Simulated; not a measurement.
SrHI under changes of volume

One of the cells (26.907 Å³/atom); the others are scaled copies at fixed shape and fractional positions:

```xyz
6
Lattice="4.3710 0.0000 0.0000 0.0000 4.3710 0.0000 0.0000 0.0000 8.4500" Properties=species:S:1:pos:R:3 pbc="T T T"
I     2.1855    0.0000    2.5350
I     0.0000    2.1855    5.9150
Sr    2.1855    0.0000    6.7600
Sr    0.0000    2.1855    1.6900
H     2.1855    2.1855    0.0000
H     0.0000    0.0000    0.0000
```

```yaml
Program: an electronic-structure code
Functional: PBEsol
Potentials_or_basis: all-electron LAPW, scalar-relativistic
Cutoff: 153 eV (chosen from the basis error)
Basis_error_allowed: 0.001 eV/atom
k_mesh: 6 × 6 × 3
Occupations: fermi-dirac, width 0.05 eV
Spin: no spin polarisation
```

```tsv
volume (Å³/atom)	energy over the lowest point (meV/atom)	pressure (GPa)	gap on the mesh (eV)	largest force (eV/Å)
25.293	5.07	1.5	2.10	1.781
25.831	1.31	0.7	2.14	1.750
26.369	0.00	0.1	2.18	1.721
26.907	?	?	?	?
27.445	3.71	-1.1	2.22	1.671
27.983	8.30	-1.6	2.23	1.648
28.522	14.47	-2.1	2.24	1.628
```

**Question.** What does the run at 26.907 Å³/atom give?

**Answer.** Energy over the lowest point 0.87 meV/atom; pressure -0.6 GPa; gap on the mesh 2.20 eV; largest force 1.695 eV/Å.

Worked out: A Birch-Murnaghan fit of order 3 (a polynomial in V^(-2/3)) to the other rows has its minimum at 26.41 Å³/atom with B0 = V·E''(V) = 32 GPa and B' = 4.5 at fixed shape and positions, which overstates the stiffness. It gives 0.88 meV/atom at 26.907 Å³/atom, against the run's 0.87, and -dE/dV = -0.6 GPa, against -0.6. A parabola through the other rows of the gap, of slope 1.12 eV per unit of ln V there, gives 2.20 eV, against the run's 2.20.

Energies are extrapolated to zero smearing.

Caveats: spin-orbit coupling is left out, which moves the levels of the heavy elements; an odd mesh through Γ misses points on the zone boundary, where band edges often lie; forces of over 1 eV/Å show positions far from the minimum, so gaps and moduli don't describe the material at rest.

Timing: 7 timed runs behind this (PBEsol single point; inputs of 6 atoms) needed 4.5 to 5.8 s of wall time each (median 5.5 s), on 4 threads of Intel Xeon 6975P-C (Granite Rapids). Launch command: `dft run input.yaml --threads 4 --pin off --max-ram 12288MiB --backend cpu --events-out ev --progress --plain --runs-dir out`. The hosts were shared, and the program was a development build.
